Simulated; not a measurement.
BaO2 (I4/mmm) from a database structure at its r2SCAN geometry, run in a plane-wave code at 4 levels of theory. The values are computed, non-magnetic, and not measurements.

The PBE+SOC input:
```yaml
crystal:
  lattice:
    - [-1.9052056194, 1.9052056194, 3.4280826668]
    - [1.9052056194, -1.9052056194, 3.4280826668]
    - [1.9052056194, 1.9052056194, -3.4280826668]
  atoms:
    - { symbol: Ba, position: [0.0, 0.0, 0.0] }
    - { symbol: O, position: [0.3920519996, 0.3920519996, 0.0] }
    - { symbol: O, position: [0.6079480004, 0.6079480004, 0.0] }
kpoints:
  mp_grid: { grid: [10, 10, 10] }
  band_path:
    path:
      - [0.0, 0.0, 0.0]
      - [0.0, 0.0, 0.5]
      - [0.25, 0.25, 0.25]
      - [0.0, 0.5, 0.0]
      - [0.5, 0.5, -0.5]
      - [0.3272184614, 0.6727815386, -0.3272184614]
      - [-0.3272184614, 0.3272184614, 0.3272184614]
      - [-0.1544369228, 0.1544369228, 0.5]
      - [0.5, 0.5, -0.1544369228]
    npoints: 1
hamiltonian:
  xc: pbe
scf:
  occupations: { method: fixed }
  n_extra_bands: 8
magnetization:
  noncollinear: true
  spin_orbit: true
output:
  forces: true
  stress: true
  eigenvalues: true
```

Main results, then, where recorded, the levels near the gap in eV from the Fermi energy (columns number the bands from 0), one row a point of the path (Γ, X, P, N, M, S, S₀, R, G):
```
Crystal: 3 atoms, lattice volume = 49.773 Å³
Symmetry: 16 space group operations + 16 with time reversal
Magnetic group: BNS 139.532 (UNI 1192)
```
```
Basis set: ecut = 420 eV, 983 PW (Γ)
k-points: 102 of 1000
SCF converged after 8 iterations
Free energy (F): -7089.879432 eV
Fermi energy:    8.625957 eV
--- Forces (eV/Å), atoms counted from 1 ---
  atom   1  Ba      0.00000      0.00000      0.00000
  atom   2  O       0.00000      0.00000    -0.19743
  atom   3  O       0.00000      0.00000      0.19743
--- Stress (GPa, compression-positive) ---
        1.576788       0.000000       0.000000
        0.000000       1.576788       0.000000
        0.000000       0.000000       2.378320
  P = ⅓ Tr σ = 1.8440 GPa (18.440 kbar)
```
```tsv
band_14	band_15	band_16	band_17	band_18	band_19	band_20	band_21	band_22	band_23	band_24	band_25	band_26	band_27
-3.600	-3.600	-3.469	-3.469	-1.126	-1.126	-1.101	-1.101	3.365	3.365	4.718	4.718	5.135	5.135
-3.312	-3.312	-3.064	-3.064	-2.201	-2.201	-0.269	-0.269	4.818	4.818	6.316	6.316	6.601	6.601
-3.373	-3.373	-3.135	-3.135	-1.191	-1.191	-1.179	-1.179	3.576	3.576	6.425	6.425	6.443	6.443
-4.719	-4.719	-4.582	-4.582	-0.484	-0.484	-0.372	-0.372	3.169	3.169	5.030	5.030	6.038	6.038
-3.623	-3.623	-3.414	-3.414	-0.026	-0.026	0.000	0.000	2.261	2.261	4.298	4.298	5.937	5.937
-4.434	-4.434	-4.309	-4.309	-0.304	-0.304	-0.208	-0.208	4.444	4.444	4.546	4.546	5.609	5.609
-4.434	-4.434	-4.309	-4.309	-0.304	-0.304	-0.208	-0.208	4.444	4.444	4.546	4.546	5.609	5.609
-4.006	-4.006	-3.305	-3.305	-1.527	-1.527	-0.212	-0.212	4.681	4.681	5.954	5.954	6.582	6.582
-4.006	-4.006	-3.305	-3.305	-1.527	-1.527	-0.212	-0.212	4.681	4.681	5.954	5.954	6.582	6.582
```

PBE+SOC gives a direct gap of 2.26 eV at M.

HSE06. Against the first input these blocks differ (the band path and keys that only write files left aside):
```yaml
kpoints:
  mp_grid: { grid: [6, 6, 6] }
hamiltonian:
  xc: hse06
scf:
  occupations: { method: fixed }
  n_extra_bands: 4
```
(magnetization left out)

```
Basis set: ecut = 420 eV, 983 PW (Γ)
k-points: 30 of 216
Exchange kernel: α = 0.2500, screened, ω = 0.2079 Å⁻¹, Wigner–Seitz truncation, v(0) = 1046.6772 eV·Å³, q-mesh 6×6×6
hybrid outer 1: dexx = +9.291e-3 eV, tail = 2.79e-5 eV
hybrid outer 2: dexx = +3.418e-7 eV, tail = 1.07e-8 eV, Δε = 2.66e-3 eV, ΔF = 8.33e-3 eV/Å
hybrid SCF converged: 2 outer / 12 inner (+2 warm-up)
Free energy (F): -7089.408486 eV
Fermi energy:    7.438181 eV
--- Forces (eV/Å), atoms counted from 1 ---
  atom   1  Ba      0.00000      0.00000      0.00000
  atom   2  O       0.00000      0.00000      0.55009
  atom   3  O       0.00000      0.00000    -0.55009
--- Stress (GPa, compression-positive) ---
       -0.220077       0.000000       0.000000
        0.000000      -0.220077       0.000000
        0.000000       0.000000      -2.172941
  P = ⅓ Tr σ = -0.8710 GPa (-8.710 kbar)
```
```tsv
band_7	band_8	band_9	band_10	band_11	band_12	band_13
-3.742	-3.742	-1.141	-1.141	4.987	6.382	7.784
-3.367	-3.314	-2.232	-0.261	7.383	8.021	8.404
-3.412	-3.412	-1.188	-1.188	5.773	8.169	8.169
-4.866	-4.725	-0.477	-0.380	5.148	6.832	7.853
-3.709	-3.709	0.000	0.000	3.817	6.666	7.681
-4.656	-4.575	-0.288	-0.206	6.212	6.644	7.602
-4.656	-4.575	-0.288	-0.206	6.212	6.644	7.602
-4.223	-3.467	-1.531	-0.203	7.105	7.750	8.414
-4.223	-3.467	-1.531	-0.203	7.105	7.750	8.414
```

The HSE06 gap is direct at M: 3.82 eV. With the atoms held, the mean pressure is -0.9 GPa (compression positive). The stress of a hybrid is loosely converged here.

DDH-PBE0. Against the first input these blocks differ (the band path and keys that only write files left aside):
```yaml
crystal:
  host: atoms
kpoints:
  mp_grid: { grid: [6, 6, 6] }
hamiltonian:
  xc:
    exchange: pbe
    correlation: pbe
    exx: { coeff: inverse_dielectric }
scf:
  occupations: { method: fixed }
  n_extra_bands: 4
```
(magnetization left out)

```
ε∞ on k-mesh 4×4×4 of a primitive cell: xx 3.4919, yy 3.4919, zz 3.6993; 3/Tr ε∞, of that cell with its empty space = 0.2808183506915161
Basis set: ecut = 420 eV, 983 PW (Γ)
k-points: 30 of 216
hybrid outer 1: dexx = +1.770e-2 eV, tail = 5.34e-5 eV
hybrid outer 2: dexx = +1.220e-6 eV, tail = 2.87e-8 eV, Δε = 2.39e-3 eV, ΔF = 1.52e-2 eV/Å
hybrid outer 3: dexx = +9.053e-10 eV, tail = 3.91e-10 eV, Δε = 1.05e-4 eV, ΔF = 2.51e-4 eV/Å
hybrid SCF converged: 3 outer / 13 inner (+2 warm-up)
Free energy (F): -7088.990426 eV
Fermi energy:    6.829895 eV
--- Forces (eV/Å), atoms counted from 1 ---
  atom   1  Ba      0.00000      0.00000      0.00000
  atom   2  O       0.00000      0.00000      0.63461
  atom   3  O       0.00000      0.00000    -0.63461
--- Stress (GPa, compression-positive) ---
       -0.506471       0.000000       0.000000
        0.000000      -0.506471       0.000000
        0.000000       0.000000      -2.877756
  P = ⅓ Tr σ = -1.2969 GPa (-12.969 kbar)
```
```tsv
band_7	band_8	band_9	band_10	band_11	band_12	band_13
-3.763	-3.763	-1.159	-1.159	6.054	7.432	9.022
-3.377	-3.327	-2.267	-0.264	8.605	9.114	9.512
-3.425	-3.425	-1.205	-1.205	6.925	9.259	9.259
-4.915	-4.676	-0.479	-0.381	6.250	7.930	8.961
-3.727	-3.727	0.000	0.000	4.863	7.845	8.763
-4.695	-4.615	-0.289	-0.205	7.286	7.761	8.764
-4.695	-4.615	-0.289	-0.205	7.286	7.761	8.764
-4.257	-3.478	-1.552	-0.205	8.273	8.881	9.510
-4.257	-3.478	-1.552	-0.205	8.273	8.881	9.510
```

The DDH-PBE0 gap is direct at M: 4.86 eV. With the atoms held, the mean pressure is -1.3 GPa (compression positive). The stress of a hybrid is loosely converged here.

Question: Another run on the same cell gave
```
Basis set: ecut = 500 eV, 1241 PW (Γ)
k-points: 30 of 216
hybrid outer 1: dexx = +6.958e-3 eV, tail = 2.06e-5 eV
hybrid outer 2: dexx = +2.631e-7 eV, tail = 8.06e-9 eV, Δε = 2.84e-3 eV, ΔF = 1.41e-2 eV/Å
hybrid outer 3: dexx = +1.753e-10 eV, tail = 2.62e-10 eV, Δε = 3.83e-5 eV, ΔF = 5.38e-5 eV/Å
hybrid SCF converged: 3 outer / 11 inner (+3 warm-up)
Free energy (F): -7101.941111 eV
Fermi energy:    6.780729 eV
--- Forces (eV/Å), atoms counted from 1 ---
  atom   1  Ba      0.00000      0.00000      0.00000
  atom   2  O       0.00000      0.00000      0.63270
  atom   3  O       0.00000      0.00000    -0.63270
--- Stress (GPa, compression-positive) ---
       -1.093233       0.000000       0.000000
        0.000000      -1.093233       0.000000
        0.000000       0.000000      -3.537158
  P = ⅓ Tr σ = -1.9079 GPa (-19.079 kbar)
```
```tsv
band_7	band_8	band_9	band_10	band_11	band_12	band_13
-3.811	-3.811	-1.145	-1.145	6.064	7.589	9.099
-3.423	-3.373	-2.245	-0.261	8.675	9.160	9.701
-3.469	-3.469	-1.193	-1.193	6.995	9.318	9.318
-4.944	-4.666	-0.475	-0.378	6.302	7.981	9.026
-3.775	-3.775	0.000	0.000	4.853	7.894	8.928
-4.719	-4.648	-0.286	-0.204	7.299	7.806	8.851
-4.719	-4.648	-0.286	-0.204	7.299	7.806	8.851
-4.289	-3.525	-1.537	-0.203	8.322	8.952	9.551
-4.289	-3.525	-1.537	-0.203	8.322	8.952	9.551
```
Which level of theory and mesh gave it?

Answer: It is r2SCAN0, judged by the exchange loop and the size of the gap (a near hybrid could fit too), on 6×6×6; the blocks that differ from the first input, but for the band path:
```yaml
kpoints:
  mp_grid: { grid: [6, 6, 6] }
hamiltonian:
  xc: r2scan0
scf:
  occupations: { method: fixed }
  n_extra_bands: 4
```
(magnetization left out)
With r2SCAN0 the gap is 4.85 eV and direct, at M. With the atoms held, the mean pressure is -1.9 GPa (compression positive). (The program warns that its thresholds are loose for a hybrid's stress.)

The hybrids run on coarser meshes, which limits their stresses and small splittings of levels.

Totals of different functionals, or with and without spin-orbit coupling, can't be compared.

Only the levels marked +SOC include spin-orbit coupling.

The meshes of the hybrids are coarse, so their gaps aren't converged to the digits shown.

Time and hardware: 8 timed runs behind this (inputs of 3 atoms) needed 6 s to 3.4 min of wall time each (median 45 s), on 2 threads of Arm Neoverse N1. Among them: PBE band structure, 6 s; PBE relaxation, 18 s; r2SCAN relaxation, 39 s; HSE06 single point, 2.5 min; r2SCAN0 single point, 3.4 min. Launch command: `dft run input.yaml --threads 2 --pin off --max-ram 2211MiB --backend cpu --events-out ev --progress --plain --runs-dir out`. Each time covers all that its run computed. The machines were shared, so the times are rough. The program was a development build.
